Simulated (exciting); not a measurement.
# LaSb (Fm-3m) in exciting: single point with PBE

Aim: the single point of LaSb with PBE.

Everything below comes from runs of exciting sodium. Logs are shortened: lines on timing, memory, paths and dates and some standing lists are left out, and cuts for length are marked.

## Step 1: The crystal as given

It takes space group Fm-3m (No. 225, cubic). Conventional cell: a = 6.490 Å, b = 6.490 Å, c = 6.490 Å, α = 90.00°, β = 90.00°, γ = 90.00°. La (site symmetry m-3m) is surrounded by 6 Sb at 3.25 Å. Sb (site symmetry m-3m) has 6 La at 3.25 Å as nearest neighbours.

## Step 2: Single point, PBE

The input, input.xml:

```xml
<input>
  <title>LaSb</title>
  <structure speciespath="./" tshift="false">
    <crystal scale="1">
      <basevect>0.000000000000 6.132161274411 6.132161274411</basevect>
      <basevect>6.132161274411 0.000000000000 6.132161274411</basevect>
      <basevect>6.132161274411 6.132161274411 0.000000000000</basevect>
    </crystal>
    <species speciesfile="La.xml" rmt="2.3">
      <atom coord="0.000000000000 0.000000000000 0.000000000000"/>
    </species>
    <species speciesfile="Sb.xml" rmt="2.3">
      <atom coord="0.500000000000 0.500000000000 0.500000000000"/>
    </species>
  </structure>
  <groundstate do="fromscratch" ngridk="7 7 7" rgkmax="9.5" gmaxvr="14" lmaxapw="10" lmaxmat="10" lmaxvr="8" xctype="GGA_PBE" stype="Gaussian" swidth="0.00040424" nempty="16" ValenceRelativity="iora*" epsengy="1e-05" epspot="1e-05" maxscl="60" tforce="true" outputlevel="low"/>
  <properties>
    <chargedensityplot>
      <plot3d>
        <box grid="23 23 23">
          <origin coord="0 0 0"/>
          <point coord="1 0 0"/>
          <point coord="0 1 0"/>
          <point coord="0 0 1"/>
        </box>
      </plot3d>
    </chargedensityplot>
    <elfplot>
      <plot3d>
        <box grid="23 23 23">
          <origin coord="0 0 0"/>
          <point coord="1 0 0"/>
          <point coord="0 1 0"/>
          <point coord="0 0 1"/>
        </box>
      </plot3d>
    </elfplot>
    <exccplot>
      <plot3d>
        <box grid="23 23 23">
          <origin coord="0 0 0"/>
          <point coord="1 0 0"/>
          <point coord="0 1 0"/>
          <point coord="0 0 1"/>
        </box>
      </plot3d>
    </exccplot>
  </properties>
</input>
```

Potentials or basis: all-electron LAPW+lo, shipped species files, valence relativity iora*.

On the command line:

```bash
$ OMP_NUM_THREADS=1 exciting_smp
```

INFO.OUT:

```text
================================================================================
EXCITING SODIUM started
[... 10 lines left out ...]

 Lattice vectors (cartesian) :
      0.0000000000      6.1321612744      6.1321612744
      6.1321612744      0.0000000000      6.1321612744
      6.1321612744      6.1321612744      0.0000000000

 Reciprocal lattice vectors (cartesian) :
     -0.5123140950      0.5123140950      0.5123140950
      0.5123140950     -0.5123140950      0.5123140950
      0.5123140950      0.5123140950     -0.5123140950

 Unit cell volume                           :     461.1802497780
 Brillouin zone volume                      :       0.5378595756

 Species :    1 (La)
     parameters loaded from                 :    La.xml
     name                                   :    lanthanum

     atomic positions (lattice) :
       1 :   0.00000000  0.00000000  0.00000000

 Species :    2 (Sb)
     parameters loaded from                 :    Sb.xml
     name                                   :    antimony

     atomic positions (lattice) :
       1 :   0.50000000  0.50000000  0.50000000

 Total number of atoms per unit cell        :       2

 Spin treatment                             :    spin-unpolarised

 Number of Bravais lattice symmetries       :      48
 Number of crystal symmetries               :      48

 k-point grid                               :       7    7    7
 Total number of k-points                   :      20
 k-point set is reduced with crystal symmetries

 R^MT_min * |G+k|_max (rgkmax)              :       9.50000000

 G-vector grid sizes                        :      40    40    40
 Total number of G-vectors                  :   21331

 Total nuclear charge                       :    -108.00000000
 Total electronic charge                    :     108.00000000

 Number of empty states                     :      16
 Total number of valence states             :      30

 Exchange-correlation type                  :      20
     Perdew-Burke-Ernzerhof, Phys. Rev. Lett. 77, 3865 (1996)
     Generalised gradient approximation (GGA)

 Smearing scheme                            :    Gaussian
 Smearing width                             :       0.00040424

++++++++++++++++++++++++++++++++++++++++++++++++++++++++++++++++++++++++++++++++
+ Ending initialization                                                        +
++++++++++++++++++++++++++++++++++++++++++++++++++++++++++++++++++++++++++++++++

********************************************************************************
* Groundstate module started                                                   *
********************************************************************************
 Output level for this task is set to low

++++++++++++++++++++++++++++++++++++++++++++++++++++++++++++++++++++++++++++++++
[... 5 lines left out ...]
+ SCF iteration number :    1                                                  +
++++++++++++++++++++++++++++++++++++++++++++++++++++++++++++++++++++++++++++++++
 Total energy                               :    -14983.60477668
 _______________________________________________________________
 Fermi energy                               :         0.25851009
 DOS at Fermi energy (states/Ha/cell)       :        48.82844618
 Electron charge: Core leakage              :         0.00707041

++++++++++++++++++++++++++++++++++++++++++++++++++++++++++++++++++++++++++++++++
+ SCF iteration number :    2                                                  +
++++++++++++++++++++++++++++++++++++++++++++++++++++++++++++++++++++++++++++++++
 Total energy                               :    -14982.87728271
 _______________________________________________________________
 Fermi energy                               :         0.25997475
 DOS at Fermi energy (states/Ha/cell)       :        82.82524716
 Electron charge: Core leakage              :         0.00707033

 RMS change in effective potential (target) :  0.450736E-01  ( 0.100000E-04)
 Absolute change in total energy   (target) :  0.727494      ( 0.100000E-04)
 Charge distance                   (target) :  0.127717E-02  ( 0.100000E-04)
 Abs. change in max-nonIBS-force   (target) :   0.00000      ( 0.500000E-04)

++++++++++++++++++++++++++++++++++++++++++++++++++++++++++++++++++++++++++++++++
+ SCF iteration number :    3                                                  +
++++++++++++++++++++++++++++++++++++++++++++++++++++++++++++++++++++++++++++++++
 Total energy                               :    -14982.44956381
 _______________________________________________________________
 Fermi energy                               :         0.26220731
 DOS at Fermi energy (states/Ha/cell)       :        77.78786283
 Electron charge: Core leakage              :         0.00706472

 RMS change in effective potential (target) :  0.325371E-01  ( 0.100000E-04)
 Absolute change in total energy   (target) :  0.427719      ( 0.100000E-04)
 Charge distance                   (target) :  0.523866E-03  ( 0.100000E-04)
 Abs. change in max-nonIBS-force   (target) :   0.00000      ( 0.500000E-04)

++++++++++++++++++++++++++++++++++++++++++++++++++++++++++++++++++++++++++++++++
+ SCF iteration number :    4                                                  +
++++++++++++++++++++++++++++++++++++++++++++++++++++++++++++++++++++++++++++++++
 Total energy                               :    -14980.85929771
 _______________________________________________________________
 Fermi energy                               :         0.26660921
 DOS at Fermi energy (states/Ha/cell)       :        77.79666937
 Electron charge: Core leakage              :         0.00706565
[... 99 lines left out ...]
 RMS change in effective potential (target) :  0.287093E-07  ( 0.100000E-04)
 Absolute change in total energy   (target) :  0.198745E-03  ( 0.100000E-04)
 Charge distance                   (target) :  0.650854E-07  ( 0.100000E-04)
 Abs. change in max-nonIBS-force   (target) :   0.00000      ( 0.500000E-04)

++++++++++++++++++++++++++++++++++++++++++++++++++++++++++++++++++++++++++++++++
+ SCF iteration number :   12                                                  +
++++++++++++++++++++++++++++++++++++++++++++++++++++++++++++++++++++++++++++++++
 Total energy                               :    -14981.39829870
 _______________________________________________________________
 Fermi energy                               :         0.26707184
 DOS at Fermi energy (states/Ha/cell)       :        77.78802220
 Electron charge: Core leakage              :         0.00705291

 RMS change in effective potential (target) :  0.509559E-08  ( 0.100000E-04)
 Absolute change in total energy   (target) :  0.117818E-05  ( 0.100000E-04)
 Charge distance                   (target) :  0.659859E-08  ( 0.100000E-04)
 Abs. change in max-nonIBS-force   (target) :   0.00000      ( 0.500000E-04)

++++++++++++++++++++++++++++++++++++++++++++++++++++++++++++++++++++++++++++++++
+ SCF iteration number :   13                                                  +
++++++++++++++++++++++++++++++++++++++++++++++++++++++++++++++++++++++++++++++++
 Total energy                               :    -14981.39829763
 _______________________________________________________________
 Fermi energy                               :         0.26707185
 DOS at Fermi energy (states/Ha/cell)       :        77.78810655
 Electron charge: Core leakage              :         0.00705291

 RMS change in effective potential (target) :  0.331196E-08  ( 0.100000E-04)
 Absolute change in total energy   (target) :  0.107017E-05  ( 0.100000E-04)
 Charge distance                   (target) :  0.146968E-08  ( 0.100000E-04)
 Abs. change in max-nonIBS-force   (target) :   0.00000      ( 0.500000E-04)

++++++++++++++++++++++++++++++++++++++++++++++++++++++++++++++++++++++++++++++++
| Convergency criteria checked for the last 2 iterations                       +
| Convergence targets achieved. Performing final SCF iteration                 +
++++++++++++++++++++++++++++++++++++++++++++++++++++++++++++++++++++++++++++++++
 Total energy                               :    -14981.39829803
 _______________________________________________________________
 Fermi energy                               :         0.26707184
 DOS at Fermi energy (states/Ha/cell)       :        77.78822432
 Electron charge: Core leakage              :         0.00705291

++++++++++++++++++++++++++++++++++++++++++++++++++++++++++++++++++++++++++++++++
+ Self-consistent loop stopped                                                 +
++++++++++++++++++++++++++++++++++++++++++++++++++++++++++++++++++++++++++++++++
 STATE.OUT is written

--------------------------------------------------------------------------------
- Writing atomic positions and forces                                          -
--------------------------------------------------------------------------------

 Atomic positions (lattice) :
 atom     1  La  :     0.00000000    0.00000000    0.00000000
 atom     2  Sb  :     0.50000000    0.50000000    0.50000000

 Total atomic forces including IBS (cartesian) :
 atom     1  La  :     0.00000000    0.00000000   -0.00000000
 atom     2  Sb  :    -0.00000000   -0.00000000    0.00000000

 Atomic force components including IBS (cartesian) :
 atom     1  La  :    -0.00000000   -0.00000000    0.00000000   HF force
                 :    -0.00000000   -0.00000000   -0.00000000   core correction
                 :     0.00000000    0.00000000    0.00000000   IBS correction
 atom     2  Sb  :     0.00000000    0.00000000   -0.00000000   HF force
                 :     0.00000000    0.00000000    0.00000000   core correction
                 :    -0.00000000   -0.00000000   -0.00000000   IBS correction

********************************************************************************
* Groundstate module stopped                                                   *
********************************************************************************

--------------------------------------------------------------------------------
- CAUTION! Warnings have been written in file WARNING.OUT !                    -
--------------------------------------------------------------------------------
================================================================================
| EXCITING SODIUM stopped                                                      =
================================================================================
```

Wall time 2.5 min (1 thread of Arm Neoverse V2, shared host); peak memory 0.16 GiB.

Results:

| Item | Value |
| --- | --- |
| Free energy | -407664.6158 eV |
| Band gap on the k mesh | none (metal or under the smearing width) |

Spin-orbit coupling is left out, which matters for the levels of La, Sb.
